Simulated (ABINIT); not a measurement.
# Li2Se (Fm-3m) in ABINIT: a series of runs

The runs below take Li2Se through single point, with LDA.

Everything below comes from runs of ABINIT 10.8.3 (patched build). Logs are shortened: lines on timing, memory, paths and dates and some standing lists are left out, and cuts for length are marked. The log counts tension as positive stress, the text compression.

## 1. The crystal as given

The structure is cubic, space group Fm-3m (No. 225). The conventional cell has a = 6.005 Å, b = 6.005 Å, c = 6.005 Å, α = 90.00°, β = 90.00°, γ = 90.00°. Around Se (site symmetry m-3m) lie 8 Li at 2.60 Å. Around Li (site symmetry -43m) lie 4 Se at 2.60 Å.

## 2. Single point, LDA

File run.abi:

```
pp_dirpath "./"
pseudos "Se.LDA_PW-JTH.xml, Li.LDA_PW-JTH.xml"

acell 4.246176221 4.246176221 4.246176221 Angstrom
rprim
     0.0000000000     0.7071067812     0.7071067812
     0.7071067812     0.0000000000     0.7071067812
     0.7071067812     0.7071067812     0.0000000000
ntypat 2
znucl 34 3
natom 3
typat 1 2 2
xred
     0.0000000000     0.0000000000     0.0000000000
     0.7500000000     0.7500000000     0.7500000000
     0.2500000000     0.2500000000     0.2500000000

ecut 13.0
pawecutdg 26.0

kptopt 1
ngkpt 6 6 6
nshiftk 1
shiftk 0.0 0.0 0.0

ixc 7

nband 10
occopt 3
tsmear 0.00183747

nstep 100
tolvrs 1.0e-9

iomode 3
prtwf 0
prtden 0
prteig 0
prtebands 0
```

Potentials or basis: JTH PAW LDA v2.0.

Command:

```bash
abinit run.abi > log 2>&1
```

run.abo:

```text
.Version 10.8.3 of ABINIT
 Symmetries : space group Fm -3 m (#225); Bravais cF (face-center cubic)
================================================================================
 Values of the parameters that define the memory need of the present run
     intxc =       0    ionmov =       0      iscf =      17    lmnmax =       9
     lnmax =       5     mgfft =      30  mpssoang =       2    mqgrid =    3001
     natom =       3  nloc_mem =       2    nspden =       1   nspinor =       1
    nsppol =       1      nsym =      48    n1xccc =       1    ntypat =       2
    occopt =       3   xclevel =       1
       mpw =         830          nfft =       27000          nkpt =          16
 PAW method is used; the additional fine FFT grid is defined by:
   mgfftf=        40    nfftf =     64000
================================================================================
================================================================================

--------------------------------------------------------------------------------
------------- Echo of variables that govern the present computation ------------
--------------------------------------------------------------------------------
 -outvars: echo values of preprocessed input variables --------
            acell      8.0241101400E+00  8.0241101400E+00  8.0241101400E+00 Bohr
              amu      7.89600000E+01  6.94100000E+00
             ecut      1.30000000E+01 Hartree
              ixc           7
         kptrlatt        6    0    0      0    6    0      0    0    6
          kptrlen      4.81446608E+01
            natom           3
            nband          10
            ngfft          30      30      30
          ngfftdg          40      40      40
             nkpt          16
            nstep         100
             nsym          48
           ntypat           2
           occopt           3
        pawecutdg      2.60000000E+01 Hartree
           prtden           0
        prtebands           0
           prteig           0
            prtwf           0
            rprim      0.0000000000E+00  7.0710678120E-01  7.0710678120E-01
                       7.0710678120E-01  0.0000000000E+00  7.0710678120E-01
                       7.0710678120E-01  7.0710678120E-01  0.0000000000E+00
          spgroup         225
           tolvrs      1.00000000E-09
           tsmear      1.83747000E-03 Hartree
            typat      1  2  2
           useylm           1
           xangst      0.0000000000E+00  0.0000000000E+00  0.0000000000E+00
                       4.5037500001E+00  4.5037500001E+00  4.5037500001E+00
                       1.5012500000E+00  1.5012500000E+00  1.5012500000E+00
            xcart      0.0000000000E+00  0.0000000000E+00  0.0000000000E+00
                       8.5108540397E+00  8.5108540397E+00  8.5108540397E+00
                       2.8369513466E+00  2.8369513466E+00  2.8369513466E+00
             xred      0.0000000000E+00  0.0000000000E+00  0.0000000000E+00
                       7.5000000000E-01  7.5000000000E-01  7.5000000000E-01
                       2.5000000000E-01  2.5000000000E-01  2.5000000000E-01
            znucl       34.00000    3.00000

================================================================================

 chkinp: Checking input parameters for consistency.

================================================================================
== DATASET  1 ==================================================================

--- !DatasetInfo
iteration_state: {dtset: 1, }
dimensions: {natom: 3, nkpt: 16, mband: 10, nsppol: 1, nspinor: 1, nspden: 1, mpw: 830, }
cutoff_energies: {ecut:  13.0, pawecutdg:  26.0, }
electrons: {nelect:   1.20000000E+01, charge:   0.00000000E+00, occopt:   3.00000000E+00, tsmear:   1.83747000E-03, }
meta: {optdriver: 0, ionmov: 0, optcell: 0, iscf: 17, paral_kgb: 0, }
...

 Exchange-correlation functional for the present dataset will be:
  LDA: Perdew-Wang 92 LSD fit to Ceperley-Alder data - ixc=7
  J.P.Perdew and Y.Wang, PRB 45, 13244 (1992)

 Real(R)+Recip(G) space primitive vectors, cartesian coordinates (Bohr,Bohr^-1):
 R(1)=  0.0000000  5.6739027  5.6739027  G(1)= -0.0881228  0.0881228  0.0881228
 R(2)=  5.6739027  0.0000000  5.6739027  G(2)=  0.0881228 -0.0881228  0.0881228
 R(3)=  5.6739027  5.6739027  0.0000000  G(3)=  0.0881228  0.0881228 -0.0881228
 Unit cell volume ucvol=  3.6532185E+02 bohr^3
 Angles (23,13,12)=  6.00000000E+01  6.00000000E+01  6.00000000E+01 degrees

 Coarse grid specifications (used for wave-functions):

 getcut: wavevector=  0.0000  0.0000  0.0000  ngfft=  30  30  30
         ecut(hartree)=     13.000   => boxcut(ratio)=   2.30605

 getcut : COMMENT -
  Note that boxcut > 2.2 ; recall that boxcut=Gcut(box)/Gcut(sphere) = 2
  is sufficient for exact treatment of convolution.
  Such a large boxcut is a waste : you could raise ecut
  e.g. ecut=   17.283135 Hartrees makes boxcut=2

 Fine grid specifications (used for densities):

 getcut: wavevector=  0.0000  0.0000  0.0000  ngfft=  40  40  40
         ecut(hartree)=     26.000   => boxcut(ratio)=   2.17176

--- Pseudopotential description ------------------------------------------------
- pspini: atom type   1  psp file is ./Se.LDA_PW-JTH.xml
 Pseudopotential format is: paw10
 basis_size (lnmax)=  4 (lmn_size=  8), orbitals=   0   0   1   1
 Spheres core radius: rc_sph= 2.21132333
 Shapefunction is BESSEL type: shapef(r,l)=aa(1,l)*jl(q(1,l)*r)+aa(2,l)*jl(q(2,l)*r)
 Radius for shape functions =  2.00656599
 Compensation charge density is not taken into account in XC energy/potential

- pspini: atom type   2  psp file is ./Li.LDA_PW-JTH.xml
 Pseudopotential format is: paw10
 basis_size (lnmax)=  5 (lmn_size=  9), orbitals=   0   0   0   1   1
 Spheres core radius: rc_sph= 1.60264751
 Shapefunction is BESSEL type: shapef(r,l)=aa(1,l)*jl(q(1,l)*r)+aa(2,l)*jl(q(2,l)*r)
 Radius for shape functions =  1.30023672
 Compensation charge density is not taken into account in XC energy/potential

   5.13588210E+02                                ecore*ucvol(ha*bohr**3)
--------------------------------------------------------------------------------

================================================================================

--- !BeginCycle
iteration_state: {dtset: 1, }
solver: {iscf: 17, nstep: 100, nline: 4, wfoptalg: 10, }
tolerances: {tolvrs: 1.00E-09, }
...

     iter   Etot(hartree)      deltaE(h)  residm     nres2
 ETOT  1  -24.589572992051    -2.459E+01 2.972E-01 1.077E+00
 ETOT  2  -24.633982288817    -4.441E-02 7.636E-03 1.463E-01
 ETOT  3  -24.633341274027     6.410E-04 1.823E-03 3.921E-02
 ETOT  4  -24.633307549849     3.372E-05 1.966E-04 2.173E-03
 ETOT  5  -24.633322561353    -1.501E-05 1.346E-04 2.526E-04
 ETOT  6  -24.633325565191    -3.004E-06 3.451E-05 5.791E-06
 ETOT  7  -24.633325566772    -1.580E-09 1.156E-04 3.795E-07
 ETOT  8  -24.633325566282     4.896E-10 2.668E-05 5.291E-09
 ETOT  9  -24.633325566301    -1.885E-11 8.547E-05 3.653E-10

 At SCF step    9       nres2   =  3.65E-10 < tolvrs=  1.00E-09 =>converged.

 Cartesian components of stress tensor (hartree/bohr^3)
  sigma(1 1)=  9.51283422E-05  sigma(3 2)=  0.00000000E+00
  sigma(2 2)=  9.51283422E-05  sigma(3 1)=  0.00000000E+00
  sigma(3 3)=  9.51283422E-05  sigma(2 1)=  0.00000000E+00

--- !ResultsGS
iteration_state: {dtset: 1, }
comment   : Summary of ground state results
lattice_vectors:
- [  0.0000000,   5.6739027,   5.6739027, ]
- [  5.6739027,   0.0000000,   5.6739027, ]
- [  5.6739027,   5.6739027,   0.0000000, ]
lattice_lengths: [   8.02411,    8.02411,    8.02411, ]
lattice_angles: [ 60.000,  60.000,  60.000, ] # degrees, (23, 13, 12)
lattice_volume:   3.6532185E+02
convergence: {deltae: -1.885E-11, res2:  3.653E-10, residm:  8.547E-05, diffor: null, }
etotal    :  -2.46333256E+01
entropy   :   0.00000000E+00
fermie    :   1.24749613E-02
cartesian_stress_tensor: # hartree/bohr^3
- [  9.51283422E-05,   0.00000000E+00,   0.00000000E+00, ]
- [  0.00000000E+00,   9.51283422E-05,   0.00000000E+00, ]
- [  0.00000000E+00,   0.00000000E+00,   9.51283422E-05, ]
pressure_GPa:  -2.7988E+00
xred      :
- [  0.0000E+00,   0.0000E+00,   0.0000E+00, Se]
- [  7.5000E-01,   7.5000E-01,   7.5000E-01, Li]
- [  2.5000E-01,   2.5000E-01,   2.5000E-01, Li]
cartesian_forces: # hartree/bohr
- [  1.97736121E-30,  -5.93208363E-30,  -1.97736121E-30, ]
- [ -1.58188897E-29,   5.93208363E-30,   3.95472242E-30, ]
- [  1.38415285E-29,   0.00000000E+00,  -1.97736121E-30, ]
force_length_stats: {min:   6.55816521E-30, max:   1.73512742E-29, mean:   1.26304982E-29, }
...

 Integrated electronic density in atomic spheres:
 ------------------------------------------------
 Atom  Sphere_radius  Integrated_density
    1        2.21132          4.03032808
    2        1.60265          2.06896487
    3        1.60265          2.06896487

================================================================================

 ----iterations are completed or convergence reached----

 Mean square residual over all n,k,spin=   54.587E-08; max=  85.473E-06
 reduced coordinates (array xred) for    3 atoms
       0.000000000000      0.000000000000      0.000000000000
       0.750000000000      0.750000000000      0.750000000000
       0.250000000000      0.250000000000      0.250000000000
 rms dE/dt=  5.9367E-29; max dE/dt=  6.7316E-29; dE/dt below (all hartree)
    1       0.000000000000      0.000000000000      0.000000000000
    2      -0.000000000000      0.000000000000      0.000000000000
    3      -0.000000000000     -0.000000000000     -0.000000000000

 cartesian coordinates (angstrom) at end:
    1      0.00000000000000     0.00000000000000     0.00000000000000
    2      4.50375000005893     4.50375000005893     4.50375000005893
    3      1.50125000001964     1.50125000001964     1.50125000001964

 cartesian forces (hartree/bohr) at end:
    1      0.00000000000000    -0.00000000000000    -0.00000000000000
    2     -0.00000000000000     0.00000000000000     0.00000000000000
    3      0.00000000000000     0.00000000000000    -0.00000000000000
 frms,max,avg= 7.7429116E-30 1.5818890E-29   0.000E+00  0.000E+00  0.000E+00 h/b

 cartesian forces (eV/Angstrom) at end:
    1      0.00000000000000    -0.00000000000000    -0.00000000000000
    2     -0.00000000000000     0.00000000000000     0.00000000000000
    3      0.00000000000000     0.00000000000000    -0.00000000000000
 frms,max,avg= 3.9815652E-28 8.1344001E-28   0.000E+00  0.000E+00  0.000E+00 e/A
 length scales=  8.024110140032  8.024110140032  8.024110140032 bohr
              =  4.246176221000  4.246176221000  4.246176221000 angstroms
 Fermi (or HOMO) energy (hartree) =   0.01247   Average Vxc (hartree)=  -0.31542
 Eigenvalues (hartree) for nkpt=  16  k points:
 kpt#   1, nband= 10, wtk=  0.00463, kpt=  0.0000  0.0000  0.0000 (reduced coord)
  -1.64523   -1.64425   -0.46028   -0.03936   -0.03936   -0.03936    0.07767    0.16147
   0.16147    0.16147
      occupation numbers for kpt#   1
   2.00000    2.00000    2.00000    2.00000    2.00000    2.00000    0.00000    0.00000
   0.00000    0.00000
 prteigrs : prtvol=0 or 1, do not print more k-points.

--- !EnergyTerms
iteration_state     : {dtset: 1, }
comment             : Components of total free energy in Hartree
kinetic             :  6.59463059411864E+00
hartree             :  4.01292230023142E+00
xc                  : -7.57078479928406E+00
Ewald energy        : -1.43171795211549E+01
psp_core            :  1.40585134181789E+00
local_psp           : -9.99367301893164E+00
PAW spherical_terms : -4.76509946703174E+00
internal            : -2.46333325702344E+01
'-kT*entropy'       : -8.58457810008741E-16
total_energy        : -2.46333325702344E+01
total_energy_eV     : -6.70307127094352E+02
...

--- !EnergyTermsDC
iteration_state     : {dtset: 1, }
comment             : '"Double-counting" decomposition of free energy'
band_energy         : -8.02509402072859E+00
Ewald energy        : -1.43171795211549E+01
psp_core            :  1.40585134181789E+00
xc_dc               : -6.29352050210048E+00
PAW spherical_terms :  2.59661713586519E+00
internal            : -2.46333255663009E+01
'-kT*entropy'       : -8.58457810008741E-16
total_energy_dc     : -2.46333255663009E+01
total_energy_dc_eV  : -6.70306936507613E+02
...

--- !EnergyTermsWithPAWCore
iteration_state     : {dtset: 1, }
comment             : 'Components of total free energy, including PAW core contributions'
Total energy        : -2.44190223693135E+03
Total energy DC     : -2.44190222992742E+03
Total energy (eV)   : -6.64475449440641E+04
Total energy DC (eV): -6.64475447534773E+04
...

 Cartesian components of stress tensor (hartree/bohr^3)
  sigma(1 1)=  9.51283422E-05  sigma(3 2)=  0.00000000E+00
  sigma(2 2)=  9.51283422E-05  sigma(3 1)=  0.00000000E+00
  sigma(3 3)=  9.51283422E-05  sigma(2 1)=  0.00000000E+00

-Cartesian components of stress tensor (GPa)         [Pressure= -2.7988E+00 GPa]
- sigma(1 1)=  2.79877246E+00  sigma(3 2)=  0.00000000E+00
- sigma(2 2)=  2.79877246E+00  sigma(3 1)=  0.00000000E+00
- sigma(3 3)=  2.79877246E+00  sigma(2 1)=  0.00000000E+00

== END DATASET(S) ==============================================================
================================================================================

 -outvars: echo values of variables after computation  --------
            acell      8.0241101400E+00  8.0241101400E+00  8.0241101400E+00 Bohr
           etotal     -2.4633325566E+01
            fcart      1.9773612103E-30 -5.9320836310E-30 -1.9773612103E-30
                      -1.5818889683E-29  5.9320836310E-30  3.9547224206E-30
                       1.3841528472E-29  0.0000000000E+00 -1.9773612103E-30
            rprim      0.0000000000E+00  7.0710678120E-01  7.0710678120E-01
                       7.0710678120E-01  0.0000000000E+00  7.0710678120E-01
                       7.0710678120E-01  7.0710678120E-01  0.0000000000E+00
           strten      9.5128342234E-05  9.5128342234E-05  9.5128342234E-05
                       0.0000000000E+00  0.0000000000E+00  0.0000000000E+00
           xangst      0.0000000000E+00  0.0000000000E+00  0.0000000000E+00
                       4.5037500001E+00  4.5037500001E+00  4.5037500001E+00
                       1.5012500000E+00  1.5012500000E+00  1.5012500000E+00
             xred      0.0000000000E+00  0.0000000000E+00  0.0000000000E+00
                       7.5000000000E-01  7.5000000000E-01  7.5000000000E-01
                       2.5000000000E-01  2.5000000000E-01  2.5000000000E-01
 Calculation completed.
```

It took 5 s on 1 thread of Arm Neoverse V1, shared host; peak memory 0.07 GiB.

Results:

```yaml
Free_energy: -670.3069 eV
Pressure: -2.8 GPa
Band_gap_on_the_k_mesh: 2.80 eV, indirect (least direct gap 3.18 eV)
Valence_electrons_inside_the_program's_atomic_spheres: Se 4.03; Li 2.07
```

A k mesh can miss the band edges. A hybrid or GW would open this gap; LDA tends to underestimate it.

## 3. Single point, LDA

File run.abi:

```
# Pseudopotentials
pp_dirpath "./"
pseudos "Se.upf, Li.upf"

# Structure
acell 3*1.0 Angstrom
rprim
     0.0000000000     3.0025000000     3.0025000000
     3.0025000000     0.0000000000     3.0025000000
     3.0025000000     3.0025000000     0.0000000000
ntypat 2
znucl 34 3
natom 3
typat 1 2 2
xred
     0.0000000000     0.0000000000     0.0000000000
     0.7500000000     0.7500000000     0.7500000000
     0.2500000000     0.2500000000     0.2500000000

# Plane-wave basis
ecut 40.0

# k points
kptopt 1
ngkpt 6 6 6
nshiftk 1
shiftk 0.0 0.0 0.0

# Exchange and correlation
ixc 7

# Bands and occupations
nband 15
occopt 3
tsmear 0.05 eV

# SCF cycle
nstep 100
tolvrs 1.0e-10

# Output
iomode 3
prtwf 0
prteig 0
prtebands 0
enunit 1
prtvol 2
prtden 1
prtvha 1
prtvclmb 1
prtpot 1
prtelf 1
```

Potentials or basis: PseudoDojo NC SR LDA v0.4.1 standard.

Command:

```bash
abinit run.abi > log 2>&1
```

Run time: 34 s. Hardware: 1 thread of Arm Neoverse V1, shared host; peak memory 0.09 GiB.

The run converged. Its results:

| Item | Value |
| --- | --- |
| Free energy | -3688.6755 eV |
| Pressure | -2.7 GPa |
| Band gap on the k mesh | 2.81 eV, indirect (least direct gap 3.19 eV) |
| Valence electrons inside the program's atomic spheres | Se 13.30; Li 2.24 |

Levels at points of the mesh, in eV from the valence-band top:
```
           k point  band 8  band 9  band 10  band 11  band 12  band 13  band 14  band 15
(0.00, 0.00, 0.00)  -11.45    0.00     0.00     0.00     3.19     5.49     5.49     5.49
(0.50, 0.00, 0.00)  -11.10   -2.93    -0.54    -0.54     4.96     5.84     5.84     7.76
(0.50, 0.50, 0.00)  -11.00   -2.28    -1.46    -1.46     2.81     6.11    10.10    10.10
```
